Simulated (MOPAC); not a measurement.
# PM7 on CdTe: a test of settings

Which settings matter? One reference run, then one change at a time; some changes are unwise on purpose.

Method: PM7, atoms fixed, no spin polarisation, in MOPAC 23.2.5.

## (1) The system as given

It takes space group P6_3mc (No. 186, hexagonal). Conventional cell: a = 4.634 Å, b = 4.634 Å, c = 7.596 Å, α = 90.00°, β = 90.00°, γ = 120.00°. Cd (site symmetry 3m) has 4 Te at 2.84 Å as nearest neighbours. Te (site symmetry 3m) is surrounded by 4 Cd at 2.84 Å.

Structure file:

```cif
data_structure
_symmetry_space_group_name_H-M 'P6_3mc'
_symmetry_Int_Tables_number 186
_cell_length_a 4.6341
_cell_length_b 4.6341
_cell_length_c 7.5963
_cell_angle_alpha 90.000
_cell_angle_beta 90.000
_cell_angle_gamma 120.000
_cell_volume 141.27
loop_
_atom_site_label
_atom_site_type_symbol
_atom_site_symmetry_multiplicity
_atom_site_Wyckoff_symbol
_atom_site_fract_x
_atom_site_fract_y
_atom_site_fract_z
_atom_site_occupancy
Cd1 Cd 2 b 0.33333 0.66667 0.00027 1
Te1 Te 2 b 0.33333 0.66667 0.37473 1
```

The structure type (database structure) is imposed and need not be the compound's stable one.

## (2) The reference run

The gap of PM6 and PM7 is a difference of Hartree-Fock-like orbital energies, with no screening; it often comes out too large, and it hangs on the parameters.

Contents of run.mop:

```
PM7 1SCF GRADIENTS AUX(PRECISION=6) THREADS=1
crystal as a cluster of 3x3x2 conventional cells

Cd 0.000000 1 2.675491 1 0.002019 1
Cd 2.317043 1 1.337746 1 3.800168 1
Te 0.000000 1 2.675491 1 2.846592 1
Te 2.317043 1 1.337746 1 6.644740 1
Cd 0.000000 1 2.675491 1 7.598316 1
Cd 2.317043 1 1.337746 1 11.396465 1
Te 0.000000 1 2.675491 1 10.442889 1
Te 2.317043 1 1.337746 1 14.241037 1
Cd -2.317043 1 6.688728 1 0.002019 1
Cd 0.000000 1 5.350982 1 3.800168 1
Te -2.317043 1 6.688728 1 2.846592 1
Te 0.000000 1 5.350982 1 6.644740 1
Cd -2.317043 1 6.688728 1 7.598316 1
Cd 0.000000 1 5.350982 1 11.396465 1
Te -2.317043 1 6.688728 1 10.442889 1
Te 0.000000 1 5.350982 1 14.241037 1
Cd -4.634087 1 10.701964 1 0.002019 1
Cd -2.317043 1 9.364219 1 3.800168 1
Te -4.634087 1 10.701964 1 2.846592 1
Te -2.317043 1 9.364219 1 6.644740 1
Cd -4.634087 1 10.701964 1 7.598316 1
Cd -2.317043 1 9.364219 1 11.396465 1
Te -4.634087 1 10.701964 1 10.442889 1
Te -2.317043 1 9.364219 1 14.241037 1
Cd 4.634087 1 2.675491 1 0.002019 1
Cd 6.951130 1 1.337746 1 3.800168 1
Te 4.634087 1 2.675491 1 2.846592 1
Te 6.951130 1 1.337746 1 6.644740 1
Cd 4.634087 1 2.675491 1 7.598316 1
Cd 6.951130 1 1.337746 1 11.396465 1
Te 4.634087 1 2.675491 1 10.442889 1
Te 6.951130 1 1.337746 1 14.241037 1
Cd 2.317043 1 6.688728 1 0.002019 1
Cd 4.634087 1 5.350982 1 3.800168 1
Te 2.317043 1 6.688728 1 2.846592 1
Te 4.634087 1 5.350982 1 6.644740 1
Cd 2.317043 1 6.688728 1 7.598316 1
Cd 4.634087 1 5.350982 1 11.396465 1
Te 2.317043 1 6.688728 1 10.442889 1
Te 4.634087 1 5.350982 1 14.241037 1
Cd 0.000000 1 10.701964 1 0.002019 1
Cd 2.317043 1 9.364219 1 3.800168 1
Te 0.000000 1 10.701964 1 2.846592 1
Te 2.317043 1 9.364219 1 6.644740 1
Cd 0.000000 1 10.701964 1 7.598316 1
Cd 2.317043 1 9.364219 1 11.396465 1
Te 0.000000 1 10.701964 1 10.442889 1
Te 2.317043 1 9.364219 1 14.241037 1
Cd 9.268173 1 2.675491 1 0.002019 1
Cd 11.585216 1 1.337746 1 3.800168 1
Te 9.268173 1 2.675491 1 2.846592 1
Te 11.585216 1 1.337746 1 6.644740 1
Cd 9.268173 1 2.675491 1 7.598316 1
Cd 11.585216 1 1.337746 1 11.396465 1
Te 9.268173 1 2.675491 1 10.442889 1
Te 11.585216 1 1.337746 1 14.241037 1
Cd 6.951130 1 6.688728 1 0.002019 1
Cd 9.268173 1 5.350982 1 3.800168 1
Te 6.951130 1 6.688728 1 2.846592 1
Te 9.268173 1 5.350982 1 6.644740 1
Cd 6.951130 1 6.688728 1 7.598316 1
Cd 9.268173 1 5.350982 1 11.396465 1
Te 6.951130 1 6.688728 1 10.442889 1
Te 9.268173 1 5.350982 1 14.241037 1
Cd 4.634087 1 10.701964 1 0.002019 1
Cd 6.951130 1 9.364219 1 3.800168 1
Te 4.634087 1 10.701964 1 2.846592 1
Te 6.951130 1 9.364219 1 6.644740 1
Cd 4.634087 1 10.701964 1 7.598316 1
Cd 6.951130 1 9.364219 1 11.396465 1
Te 4.634087 1 10.701964 1 10.442889 1
Te 6.951130 1 9.364219 1 14.241037 1
Tv 13.902260 1 -0.000000 1 0.000000 1
Tv -6.951130 1 12.039710 1 0.000000 1
Tv 0.000000 1 0.000000 1 15.192594 1
```

Command:

```
$ mopac run.mop
```

Output, shortened:

```text
[...]
           Empirical Formula: Cd36 Te36  =    72 atoms
[...]
     SCF FIELD WAS ACHIEVED
[...]
                                                       MOPAC v23.2.5 Linux
          FINAL HEAT OF FORMATION =       -588.49994 KCAL/MOL =   -2462.28375 KJ/MOL
          H.o.F. per unit cell    =        -16.34722 KCAL, for 36 unit cells, unit cell = Cd1 Te1
          GRADIENT NORM           =        519.97713          =       61.27990 PER ATOM
          IONIZATION POTENTIAL    =          8.233146 EV
          HOMO LUMO ENERGIES (EV) =         -8.233 -2.588
          NO. OF FILLED LEVELS    =        144
          MOLECULAR WEIGHT        =       8640.3600         POINT GROUP:  Cs
          VOLUME OF UNIT CELL     =       2542.924 CUBIC ANGSTROMS
          DENSITY                 =          5.642 GRAMS/CC
                              A   =         13.902 ANGSTROMS
                              B   =         13.902 ANGSTROMS
                              C   =         15.193 ANGSTROMS
[...]
                             CARTESIAN COORDINATES
   1   Cd        0.000000000     2.675491000     0.002019000
   2   Cd        2.317043000     1.337746000     3.800168000
   3   Te        0.000000000     2.675491000     2.846592000
   4   Te        2.317043000     1.337746000     6.644740000
   5   Cd        0.000000000     2.675491000     7.598316000
   6   Cd        2.317043000     1.337746000    11.396465000
   7   Te        0.000000000     2.675491000    10.442889000
   8   Te        2.317043000     1.337746000    14.241037000
   9   Cd       -2.317043000     6.688728000     0.002019000
  10   Cd        0.000000000     5.350982000     3.800168000
  11   Te       -2.317043000     6.688728000     2.846592000
  12   Te        0.000000000     5.350982000     6.644740000
  13   Cd       -2.317043000     6.688728000     7.598316000
[...]
              NET ATOMIC CHARGES AND DIPOLE CONTRIBUTIONS
  ATOM NO.   TYPE          CHARGE      No. of ELECS.   s-Pop       p-Pop
    1         Cd           0.319210        1.6808     0.62976     1.05103
    2         Cd           0.319210        1.6808     0.62976     1.05103
    3         Te          -0.319210        6.3192     1.74902     4.57019
    4         Te          -0.319210        6.3192     1.74902     4.57019
    5         Cd           0.319210        1.6808     0.62976     1.05103
    6         Cd           0.319210        1.6808     0.62976     1.05103
    7         Te          -0.319210        6.3192     1.74902     4.57019
    8         Te          -0.319210        6.3192     1.74902     4.57019
    9         Cd           0.319210        1.6808     0.62976     1.05103
   10         Cd           0.319210        1.6808     0.62976     1.05103
   11         Te          -0.319211        6.3192     1.74902     4.57019
   12         Te          -0.319210        6.3192     1.74902     4.57019
[...]
 * JOB ENDED NORMALLY *
[...]
```

It took 1.8 s on 1 thread of INTEL XEON PLATINUM 8581C at 2.30GHz (Emerald Rapids), shared host; peak memory 0.027 GiB.

Gap 5.65 eV. The 72 atoms of the cluster fold only a few k-points onto the zone centre, so gap and energy may not be converged in the cluster's size.

## (3) Change: method = PM6-ORG

run.mop: that of step 2 with these lines changed.

```diff
@@ -1,2 +1,2 @@
-PM7 1SCF GRADIENTS AUX(PRECISION=6) THREADS=1
+PM6-ORG 1SCF GRADIENTS AUX(PRECISION=6) THREADS=1
 crystal as a cluster of 3x3x2 conventional cells
```

Command:

```
$ mopac run.mop
```

Output:

```text
[... start of the log left out ...]
    61        Cd          6.9511      6.6887      7.5983
    62        Cd          9.2682      5.3510     11.3965
    63        Te          6.9511      6.6887     10.4429
    64        Te          9.2682      5.3510     14.2410
    65        Cd          4.6341     10.7020      0.0020
    66        Cd          6.9511      9.3642      3.8002
    67        Te          4.6341     10.7020      2.8466
    68        Te          6.9511      9.3642      6.6447
    69        Cd          4.6341     10.7020      7.5983
    70        Cd          6.9511      9.3642     11.3965
    71        Te          4.6341     10.7020     10.4429
    72        Te          6.9511      9.3642     14.2410

          DATA ARE NOT AVAILABLE FOR ELEMENT NO. 48
          DATA ARE NOT AVAILABLE FOR ELEMENT NO. 52

          Parameters for some elements are missing

           Empirical Formula: Cd36 Te36  =    72 atoms

 ******************************************************************************
 *                                                                            *
 *     Error and normal termination messages reported in this calculation     *
 *                                                                            *
 * Parameters for some elements are missing                                   *
 * JOB ENDED NORMALLY                                                         *
 *                                                                            *
 ******************************************************************************

 TOTAL JOB TIME:             0.00 SECONDS

 == MOPAC DONE ==
```

It took 0.03 s on 1 thread of INTEL XEON PLATINUM 8581C at 2.30GHz (Emerald Rapids), shared host; peak memory 0.013 GiB.

The program refused the job: «Parameters for some elements are missing».

## (4) Change: CUTOFP = 10

run.mop: that of step 3 with these lines changed.

```diff
@@ -1,2 +1,2 @@
-PM6-ORG 1SCF GRADIENTS AUX(PRECISION=6) THREADS=1
+PM7 1SCF CUTOFP=10 GRADIENTS AUX(PRECISION=6) THREADS=1
 crystal as a cluster of 3x3x2 conventional cells
```

Command:

```
$ mopac run.mop
```

Output, shortened:

```text
[...]
           Empirical Formula: Cd36 Te36  =    72 atoms
[...]
     SCF FIELD WAS ACHIEVED
[...]
                                                       MOPAC v23.2.5 Linux
          FINAL HEAT OF FORMATION =       -583.43758 KCAL/MOL =   -2441.10282 KJ/MOL
          H.o.F. per unit cell    =        -16.20660 KCAL, for 36 unit cells, unit cell = Cd1 Te1
          GRADIENT NORM           =        514.62856          =       60.64956 PER ATOM
          IONIZATION POTENTIAL    =          8.218863 EV
          HOMO LUMO ENERGIES (EV) =         -8.219 -2.614
          NO. OF FILLED LEVELS    =        144
          MOLECULAR WEIGHT        =       8640.3600         POINT GROUP:  Cs
          VOLUME OF UNIT CELL     =       2542.924 CUBIC ANGSTROMS
          DENSITY                 =          5.642 GRAMS/CC
                              A   =         13.902 ANGSTROMS
                              B   =         13.902 ANGSTROMS
                              C   =         15.193 ANGSTROMS
[...]
              NET ATOMIC CHARGES AND DIPOLE CONTRIBUTIONS
  ATOM NO.   TYPE          CHARGE      No. of ELECS.   s-Pop       p-Pop
    1         Cd           0.309707        1.6903     0.63686     1.05344
    2         Cd           0.309706        1.6903     0.63686     1.05344
    3         Te          -0.309707        6.3097     1.74893     4.56078
    4         Te          -0.309706        6.3097     1.74893     4.56078
    5         Cd           0.309707        1.6903     0.63686     1.05344
    6         Cd           0.309706        1.6903     0.63686     1.05344
    7         Te          -0.309707        6.3097     1.74893     4.56078
    8         Te          -0.309706        6.3097     1.74893     4.56078
    9         Cd           0.309707        1.6903     0.63686     1.05344
   10         Cd           0.309706        1.6903     0.63686     1.05344
   11         Te          -0.309707        6.3097     1.74893     4.56078
   12         Te          -0.309706        6.3097     1.74893     4.56078
[...]
 * JOB ENDED NORMALLY *
[...]
```

Run time: 0.72 s. Hardware: 1 thread of INTEL XEON PLATINUM 8581C at 2.30GHz (Emerald Rapids), shared host; peak memory 0.023 GiB.

Against the reference run the gap moves by -0.04 eV and the energy by +3.0 meV/atom.

## (5) Change: method = RM1

run.mop: that of step 4 with these lines changed.

```diff
@@ -1,2 +1,2 @@
-PM7 1SCF CUTOFP=10 GRADIENTS AUX(PRECISION=6) THREADS=1
+RM1 1SCF GRADIENTS AUX(PRECISION=6) THREADS=1
 crystal as a cluster of 3x3x2 conventional cells
```

Command:

```
$ mopac run.mop
```

Output:

```text
[... start of the log left out ...]
    64        Te          9.2682      5.3510     14.2410
    65        Cd          4.6341     10.7020      0.0020
    66        Cd          6.9511      9.3642      3.8002
    67        Te          4.6341     10.7020      2.8466
    68        Te          6.9511      9.3642      6.6447
    69        Cd          4.6341     10.7020      7.5983
    70        Cd          6.9511      9.3642     11.3965
    71        Te          4.6341     10.7020     10.4429
    72        Te          6.9511      9.3642     14.2410

 DATA ARE NOT AVAILABLE FOR ELEMENT NO. 48
 DATA ARE NOT AVAILABLE FOR ELEMENT NO. 52

          SOME ELEMENTS HAVE BEEN SPECIFIED FOR WHICH
          NO PARAMETERS ARE AVAILABLE.  CALCULATION STOPPED.

          Parameters for some elements are missing

           Empirical Formula: Cd36 Te36  =    72 atoms

 ******************************************************************************
 *                                                                            *
 *     Error and normal termination messages reported in this calculation     *
 *                                                                            *
 * Parameters for some elements are missing                                   *
 * JOB ENDED NORMALLY                                                         *
 *                                                                            *
 ******************************************************************************

 TOTAL JOB TIME:             0.00 SECONDS

 == MOPAC DONE ==
```

It took 0.04 s on 1 thread of INTEL XEON PLATINUM 8581C at 2.30GHz (Emerald Rapids), shared host; peak memory 0.013 GiB.

The program refused the job: «Parameters for some elements are missing».

## (6) Change: method = AM1

run.mop: that of step 5 with these lines changed.

```diff
@@ -1,2 +1,2 @@
-RM1 1SCF GRADIENTS AUX(PRECISION=6) THREADS=1
+AM1 1SCF GRADIENTS AUX(PRECISION=6) THREADS=1
 crystal as a cluster of 3x3x2 conventional cells
```

Command:

```
$ mopac run.mop
```

Output:

```text
[... start of the log left out ...]
    64        Te          9.2682      5.3510     14.2410
    65        Cd          4.6341     10.7020      0.0020
    66        Cd          6.9511      9.3642      3.8002
    67        Te          4.6341     10.7020      2.8466
    68        Te          6.9511      9.3642      6.6447
    69        Cd          4.6341     10.7020      7.5983
    70        Cd          6.9511      9.3642     11.3965
    71        Te          4.6341     10.7020     10.4429
    72        Te          6.9511      9.3642     14.2410

 DATA ARE NOT AVAILABLE FOR ELEMENT NO. 48
 Te: (AM1): J. J. P. STEWART, J. MOL. MOD., 10, 155-164 (2004)

          SOME ELEMENTS HAVE BEEN SPECIFIED FOR WHICH
          NO PARAMETERS ARE AVAILABLE.  CALCULATION STOPPED.

          Parameters for some elements are missing

           Empirical Formula: Cd36 Te36  =    72 atoms

 ******************************************************************************
 *                                                                            *
 *     Error and normal termination messages reported in this calculation     *
 *                                                                            *
 * Parameters for some elements are missing                                   *
 * JOB ENDED NORMALLY                                                         *
 *                                                                            *
 ******************************************************************************

 TOTAL JOB TIME:             0.00 SECONDS

 == MOPAC DONE ==
```

Run time: 0.03 s. Hardware: 1 thread of INTEL XEON PLATINUM 8581C at 2.30GHz (Emerald Rapids), shared host; peak memory 0.013 GiB.

The program refused the job: «Parameters for some elements are missing».

## (7) Change: CHARGE = 2

run.mop: that of step 6 with these lines changed.

```diff
@@ -1,2 +1,2 @@
-AM1 1SCF GRADIENTS AUX(PRECISION=6) THREADS=1
+PM7 1SCF CHARGE=2 GRADIENTS AUX(PRECISION=6) THREADS=1
 crystal as a cluster of 3x3x2 conventional cells
```

Command:

```
$ mopac run.mop
```

Output:

```text
[... start of the log left out ...]
                              PM7 CALCULATION RESULTS

 *******************************************************************************
 *  PM7        - The PM7 Hamiltonian to be used
 *
 *
 *
 *                 CHARGE ON SYSTEM = +2
 *
 *
 *

          INFINITE SYSTEMS MUST HAVE A ZERO CHARGE ON THE UNIT CELL

          Unit cell has a charge. Correct fault and re-submit
 *
 *  Errors detected in keywords.  Job stopped here to avoid wasting time.
 *
 *******************************************************************************

 ******************************************************************************
 *                                                                            *
 *     Error and normal termination messages reported in this calculation     *
 *                                                                            *
 * Unit cell has a charge. Correct fault and re-submit                        *
 * JOB ENDED NORMALLY                                                         *
 *                                                                            *
 ******************************************************************************

 TOTAL JOB TIME:             0.00 SECONDS

 == MOPAC DONE ==
```

Run time: 0.03 s. Hardware: 1 thread of INTEL XEON PLATINUM 8581C at 2.30GHz (Emerald Rapids), shared host; peak memory 0.012 GiB.

The program refused the job: «Unit cell has a charge. Correct fault and re-submit».

## (8) Change: cluster = 1x1x1

Contents of run.mop:

```
PM7 1SCF GRADIENTS AUX(PRECISION=6) THREADS=1
crystal as a cluster of 1x1x1 conventional cells

Cd 0.000000 1 2.675491 1 0.002019 1
Cd 2.317043 1 1.337746 1 3.800168 1
Te 0.000000 1 2.675491 1 2.846592 1
Te 2.317043 1 1.337746 1 6.644740 1
Tv 4.634087 1 -0.000000 1 0.000000 1
Tv -2.317043 1 4.013237 1 0.000000 1
Tv 0.000000 1 0.000000 1 7.596297 1
```

Command:

```
$ mopac run.mop
```

Output:

```text
[... start of the log left out ...]

          CARTESIAN COORDINATES

    NO.       ATOM           X           Y           Z

     1        Cd          0.0000      2.6755      0.0020
     2        Cd          2.3170      1.3377      3.8002
     3        Te          0.0000      2.6755      2.8466
     4        Te          2.3170      1.3377      6.6447

 General Reference for PM7:
 "Optimization of Parameters for Semiempirical Methods VI: More Modifications to the
 NDDO Approximations and Re-optimization of Parameters", J. J. P. Stewart, J. Mol. Mod., 1:32, 19 (2013)

           Empirical Formula: Cd2 Te2  =     4 atoms

          Excessive size of lattice vector summation
          To avoid this problem, pack atoms more tightly in the central unit cell (try MAKPOL)
          To over-ride this safety check, add keyword 'GEO-OK'

 ******************************************************************************
 *                                                                            *
 *     Error and normal termination messages reported in this calculation     *
 *                                                                            *
 * Excessive size of lattice vector summation                                 *
 * JOB ENDED NORMALLY                                                         *
 *                                                                            *
 ******************************************************************************

 TOTAL JOB TIME:             0.00 SECONDS

 == MOPAC DONE ==
```

Run time: 0.03 s. Hardware: 1 thread of INTEL XEON PLATINUM 8581C at 2.30GHz (Emerald Rapids), shared host; peak memory 0.013 GiB.

The program refused the job: «Excessive size of lattice vector summation».

## (9) What moved

| change | ends | gap (eV) | energy (meV/atom) | pressure (GPa) | time |
| --- | --- | --- | --- | --- | --- |
| none | converged | 5.65 | 0 | – | 1.8 s |
| method = PM6-ORG | refused | – | – | – | 0.03 s |
| CUTOFP = 10 | converged | -0.04 | +3.0 | – | 0.72 s |
| method = RM1 | refused | – | – | – | 0.04 s |
| method = AM1 | refused | – | – | – | 0.03 s |
| CHARGE = 2 | refused | – | – | – | 0.03 s |
| cluster = 1x1x1 | refused | – | – | – | 0.03 s |

The first row holds values, the others changes from it. Keys are the program's: temperature in eV (tblite) or K (CP2K), cutoffs in Ry, CUTOFP in Å. CUTOFP = 10 moves the energy by +3.0 meV/atom. 5 of the 6 changes gave no result. The changed runs test settings; they are no properties of the crystal.
